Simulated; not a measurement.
BaFeO3:

```
Ba Fe O
1.0
     4.02000    0.00000    0.00000
     0.00000    4.02000    0.00000
     0.00000    0.00000    4.02000
Ba Fe O
1 1 3
Cartesian
  0.0000 0.0000 0.0000
  2.0100 2.0100 2.0100
  2.0100 0.0000 2.0100
  0.0000 2.0100 2.0100
  2.0100 2.0100 0.0000
```

```yaml
Program: an electronic-structure code
Task: relaxation of cell and atoms
Functional: r2SCAN
Potentials_or_basis: built-in PAW
Cutoff: "500 eV (not typed: the program's choice for these potentials)"
k_mesh: 7 × 7 × 7
Occupations: fermi-dirac, width 0.05 eV
Spin: collinear spin, ferromagnetic start
Starting_moments: "[0.0, 3.0, 0.0, 0.0, 0.0] μB"
```

At the start: volume 12.99 Å³/atom.

**Question.** Where does the relaxation end?

**Answer.** It ends after 5 steps and the volume is 12.22 Å³/atom (-6.0 %); space group Pm-3m (No. 221, to 0.05 Å); moment 3.99 μB per cell.

The path:
```
step  energy change (eV)  largest force (eV/Å)  volume (Å³)
   1              0.0000                0.0000        64.96
   2             -0.1107                0.0000        61.47
   3             -0.1121                0.0000        61.05
   4             -0.1121                0.0000        61.09
   5             -0.1094                0.0000        61.09
```

Final structure:
```
Ba Fe O
1.0
     3.93846    0.00000    0.00000
     0.00000    3.93846    0.00000
     0.00000    0.00000    3.93846
Ba Fe O
1 1 3
Direct
  0.00000 0.00000 0.00000
  0.50000 0.50000 0.50000
  0.50000 0.00000 0.50000
  0.00000 0.50000 0.50000
  0.50000 0.50000 0.00000
```

Caveat: the magnetic or orbital state may not be the lowest; the plane-wave basis is chosen anew once the cell has moved, so the energies of steps on either side of that aren't comparable; a cell with one magnetic atom can't hold antiferromagnetic order, which such compounds often take; the PAW data sets come from PBE, with cores solved anew for the run's functional, which leaves a small shift of forces and pressure.

A run of the r2SCAN cell relaxation behind this (5 atoms in its input) needed 63 s (wall time) on one thread of Intel Xeon at 2.3 GHz, with a peak memory of 0.6 GiB. Launch command: `dft run input.yaml --threads 1 --pin off --max-ram 3584MiB --backend cpu --events-out ev --progress --plain --runs-dir out`. The host was shared with other jobs. The program was a development build.
